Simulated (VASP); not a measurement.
# MoP, self-consistent run: which settings are enough?

MoP, Cm (no. 8), 2 atoms in the cell. PBE; PAW potentials Mo_sv, P (PBE set). VASP 6.6.1. The atoms are moved at random off their ideal places.

Wanted: energy within 1 meV/atom; forces within 0.005 eV/Å; pressure within 0.1 GPa.

POSCAR:
```
MoP
1.0
    3.2230000000      0.0000000000      0.0000000000
   -1.6115000000      2.7911998764      0.0000000000
    0.0000000000      0.0000000000      3.1910000000
Mo P
1 1
Direct
    0.0076100000      0.0054770000     -0.0014590000
    0.3359910000      0.6696660000      0.5012190000
```

## One numerical tag moved

| One numerical tag moved | Energy less reference (meV/atom) | Forces, largest deviation (eV/Å) | Pressure (GPa) | SCF iterations | Time (s) |
|---|---|---|---|---|---|
| default | 0.0 | 0.0000 | 2.77 | 14 | 16 |
| EBREAK = 0.0001 | 0.0 | 0.0000 | 2.78 | 15 | 16 |
| NDAV = 2 | 0.0 | 0.0000 | 2.77 | 14 | 17 |
| LDIAG = F | 0.0 | 0.0000 | 2.77 | 13 | 16 |
| WEIMIN = 0.0 | 0.0 | 0.0000 | 2.77 | 14 | 16 |
| DEPER = 0.05 | 0.0 | 0.0000 | 2.77 | 13 | 21 |
| RANDOM_GENERATOR = pcg_32 | 0.0 | 0.0000 | 2.77 | 14 | 21 |
| NDAV = 8 | 0.0 | 0.0000 | 2.77 | 14 | 17 |
| LMAXPAW = -1 | 9.8 | 0.0030 | 2.27 | 13 | 17 |

Chosen: default; no other choice that stays within half of the tolerance saves 30 % of the time.

## The input

INCAR:
```
SYSTEM = MoP
PREC = Accurate
ENCUT = 520
EDIFF = 1E-7
ISMEAR = 0
SIGMA = 0.02
LREAL = .False.
LASPH = .True.
ALGO = Normal
NELM = 100
ISIF = 2
LWAVE = .False.
LCHARG = .False.
```

KPOINTS:
```
k-points
0
Gamma
  8 8 7
```

Commands:
```
cat potpaw_PBE.64/Mo_sv/POTCAR potpaw_PBE.64/P/POTCAR > POTCAR
mpirun -np 1 vasp_std > vasp.out
```

The chosen input took VASP 6.6.1 16 s on 1 core (Intel Xeon 6975P-C (Granite Rapids)), a shared host.

## An input that fails: LMAXPAW = -1 without LASPH

It runs to its end, but against the unchanged starting input it is off by 9.8 meV/atom in the energy, 0.0030 eV/Å in the forces, 0.50 GPa in the pressure.

Changes against the starting input:
```
- LASPH = True
+ LASPH = False
+ LMAXPAW = -1
```
